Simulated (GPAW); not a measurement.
Set up this calculation in GPAW 26.7.0, as an ASE script.

* Task: band structure
* Functional: PBEint
* Potentials or basis: PAW data sets generated in the run's folder for this functional
* Cutoff: 600 eV
* Basis: pw
* k mesh: 6 × 6 × 2
* Occupations: fermi-dirac, width 0.05 eV
* Spin: spin-orbit coupling, no magnetisation
* Maxiter: 150
* Band path: GMKGALHA,LM,KH
* Band points: 80
* spin axis theta (degrees): 0
* spin axis phi (degrees): 0
* Soc after scf: second variation

TaS2:

```xyz
6
Lattice="3.3385 0.0000 0.0000 -1.6693 2.8912 0.0000 0.0000 0.0000 12.5511" Properties=species:S:1:pos:R:3 pbc="T T T"
Ta    0.0000    0.0000    9.4133
Ta    0.0000    0.0000    3.1378
S     0.0000    1.9275    4.6874
S     1.6693    0.9637   10.9630
S     1.6693    0.9637    7.8637
S     0.0000    1.9275    1.5881
```

The cell is a database's computed one.

These files were run (other wordings do the same):

run.py

```python
import numpy as np
from ase.dft.bandgap import bandgap
from ase.io import write
from ase.spacegroup import crystal
from ase.units import GPa
from gpaw import GPAW, PW, setup_paths
from gpaw.spinorbit import soc_eigenstates

setup_paths.insert(0, '.')

# Ta 2b
# S 4f
atoms = crystal(['Ta', 'S'],
                basis=[[0.0, 0.0, 0.75],
                       [0.3333333333, 0.6666666667, 0.37346722]],
                spacegroup=194, setting=1,  # P6_3/mmc
                cellpar=[3.33852022, 3.33852022, 12.55107349, 90.0, 90.0, 120.0],
                primitive_cell=True)

calc = GPAW(mode=PW(600),
            xc='GGA_X_PBEINT+GGA_C_PBEINT',
            kpts={'size': (6, 6, 2), 'gamma': True},
            occupations={'name': 'fermi-dirac', 'width': 0.05},
            nbands=45,
            convergence={'density': 1e-05, 'energy': 1e-05},
            maxiter=150,
            txt='gpaw.txt')
atoms.calc = calc
energy = atoms.get_potential_energy()
forces = atoms.get_forces()
stress = atoms.get_stress()
calc.write('gs.gpw')
write('result.traj', atoms)
print(f'Energy: {energy:.6f} eV')
print('Forces (eV/A):')
print(forces.round(4))
print('Stress (GPa):', (stress / GPa).round(3))
print('Fermi level:', round(calc.get_fermi_level(), 4), 'eV')
print(f'Gap: {bandgap(calc)[0]:.4f} eV, direct: {bandgap(calc, direct=True)[0]:.4f} eV')

path = atoms.cell.bandpath('GMKGALHA,LM,KH', npoints=80, eps=1e-4)
bs_calc = calc.fixed_density(kpts=path, symmetry='off', nbands=70,
                             convergence={'bands': 'CBM+6.0', 'eigenstates': 1e-6}, txt='bands.txt')
bs = bs_calc.band_structure()
bs.write('bs.json')
print(f'Gap on the path: {bandgap(bs_calc)[0]:.4f} eV')

soc = soc_eigenstates(bs_calc, theta=0, phi=0)
np.savetxt('soc_bands.dat', soc.eigenvalues(), fmt='%.4f')
mesh = soc_eigenstates('gs.gpw', theta=0, phi=0)
np.savetxt('soc_mesh.dat', mesh.eigenvalues(), fmt='%.4f')
print('Fermi level with spin-orbit coupling:', round(mesh.fermi_level, 4), 'eV')
```

Potentials or basis: PAW data sets generated in the run's folder for this functional, pw.

Launch:

```bash
$ gpaw-setup -f GGA_X_PBEINT+GGA_C_PBEINT S Ta
$ OMP_NUM_THREADS=1 python run.py
```

It gave:

| Property | Result |
| --- | --- |
| Pressure | -1.2 GPa |
| Largest force | 0.098 eV/Å |
| Band gap along the path | none (metal or under the smearing width) |

Caveat: the k mesh is coarse (spacing up to 0.36 Å⁻¹), so the values aren't converged; spin-orbit coupling was added after a scalar SCF, so levels and gaps hold it while energy, forces, pressure and moments don't; this program's spin-orbit splittings come out too wide for heavy elements.

It took 4.4 min on 1 thread of Arm Neoverse V1, on a shared host, peak memory 0.83 GiB.
